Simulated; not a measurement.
MgO2:

```xyz
12
Lattice="4.8286 0.0000 0.0000 0.0000 4.8286 0.0000 0.0000 0.0000 4.8286" Properties=species:S:1:pos:R:3 pbc="T T T"
Mg    0.0000    0.0000    0.0000
Mg    2.4143    0.0000    2.4143
Mg    2.4143    2.4143    0.0000
Mg    0.0000    2.4143    2.4143
O     2.8461    4.3968    0.4318
O     4.3968    0.4318    2.8461
O     0.4318    2.8461    4.3968
O     1.9825    1.9825    1.9825
O     2.8461    2.8461    2.8461
O     4.3968    1.9825    0.4318
O     0.4318    4.3968    1.9825
O     1.9825    0.4318    4.3968
```

The cell is a database's computed one.

```yaml
Program: an electronic-structure code
Task: relaxation of cell and atoms
Functional: exchange-only PBE
Potentials_or_basis: built-in PAW
Cutoff: "420 eV (not typed: the program's choice for these potentials)"
k_mesh: 6 × 6 × 6
Occupations: fermi-dirac, width 0.05 eV
Spin: no spin polarisation
```

At the start: volume 9.38 Å³/atom.

Task: How do energy, volume and symmetry change on relaxing?

Result: It ends after 10 steps and the volume is 10.80 Å³/atom (+15.1 %); space group Pa-3 (No. 205, to 0.05 Å).

Step by step:
| step | energy change (eV) | largest force (eV/Å) | volume (Å³) |
| --- | --- | --- | --- |
| 1 | 0.0000 | 0.7515 | 112.58 |
| 2 | -0.6010 | 0.4273 | 119.59 |
| 3 | -0.7890 | 0.0668 | 126.45 |
| 4 | -0.7879 | 0.0091 | 127.32 |
| 5 | -0.7877 | 0.0005 | 127.36 |
| 6 | -0.9439 | 0.0048 | 127.36 |
| 7 | -0.9461 | 0.0012 | 129.21 |
| 8 | -0.9437 | 0.0304 | 129.67 |
| 9 | -0.9442 | 0.0007 | 129.60 |
| 10 | -0.9583 | 0.0010 | 129.60 |

Final structure:
```xyz
12
Lattice="5.0606 0.0000 0.0000 0.0000 5.0606 0.0000 0.0000 0.0000 5.0606" Properties=species:S:1:pos:R:3 pbc="T T T"
Mg    0.0000    0.0000    0.0000
Mg    2.5303    0.0000    2.5303
Mg    2.5303    2.5303    0.0000
Mg    0.0000    2.5303    2.5303
O     2.9825    4.6085    0.4522
O     4.6085    0.4522    2.9825
O     0.4522    2.9825    4.6085
O     2.0782    2.0782    2.0782
O     2.9825    2.9825    2.9825
O     4.6085    2.0782    0.4522
O     0.4522    4.6085    2.0782
O     2.0782    0.4522    4.6085
```

Caveat: the volume moved by over 15 %; the plane-wave basis is chosen anew once the cell has moved, so the energies of steps on either side of that aren't comparable; the pressure holds a Pulay correction of +0.8 GPa for the finite cutoff; the PAW data sets come from PBE, with cores solved anew for the run's functional, which leaves a small shift of forces and pressure.

Cost: the run behind this (12 atoms in its input) took 12 s of wall time on 2 threads of AMD EPYC 9R45 (Zen 5), with a peak memory of 0.53 GiB. Command: `dft run input.yaml --threads 2 --pin off --max-ram 5120MiB --backend cpu --events-out ev --progress --plain --runs-dir out`. The host was shared with other jobs. The program was a development build.
